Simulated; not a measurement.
## InRh

```
CELL_PARAMETERS angstrom
3.19600 0.00000 0.00000
0.00000 3.19600 0.00000
0.00000 0.00000 3.19600
ATOMIC_POSITIONS crystal
In 0.50000 0.50000 0.50000
Rh 0.00000 0.00000 0.00000
```

Atoms are numbered in the order listed.

The cell is COD entry 1539275, as deposited and not checked against the literature; nothing was relaxed.

Spin–orbit coupling is left out, though it moves levels of the heavy atoms by tenths of an eV or more.

Levels of theory: DFT, PBEsol, all-electron LAPW, scalar-relativistic; DFT, PBEsol, PAW with the program's default frozen-core files, scalar-relativistic.

For LAPW: a Γ-centred 10×10×10 k mesh, Fermi–Dirac smearing of 0.03 eV, basis error target 1 meV/atom, no spin polarisation. PAW takes a cutoff of 420 eV at this cell (files made with PBE, cores remade for this functional). The runs share mesh, smearing and spin set-up. Values come from LAPW unless marked.

- Pressure at this cell: -1.07 GPa
- Band gap: none: bands cross the Fermi level, a metal
- Löwdin charges (with 0.07 e of the cell spilling out of the atomic basis, so their sizes and signs hang on that basis): In1 -0.06, Rh2 0.12 e
- Volume per atom: 16.32 Å³

Question: Give the computed value. Bader charges (from the PAW run).

Answer: In1 +0.64, Rh2 -0.64 e.

Question: Give the computed value. Density of states at the Fermi level (0.2 eV bin).

Answer: 1.14 states/eV per cell.

Run times: of two timed runs behind this (inputs of 2 atoms), the shorter took 25 s of wall time and the longer 38 s, on one thread of Intel Xeon Platinum 8259CL (Skylake/Cascade Lake). Launch command: `dft run input.yaml --threads 1 --pin off --max-ram 3072MiB --backend cpu --events-out ev --progress --plain --runs-dir out`. The hosts were shared, and the program was a development build.
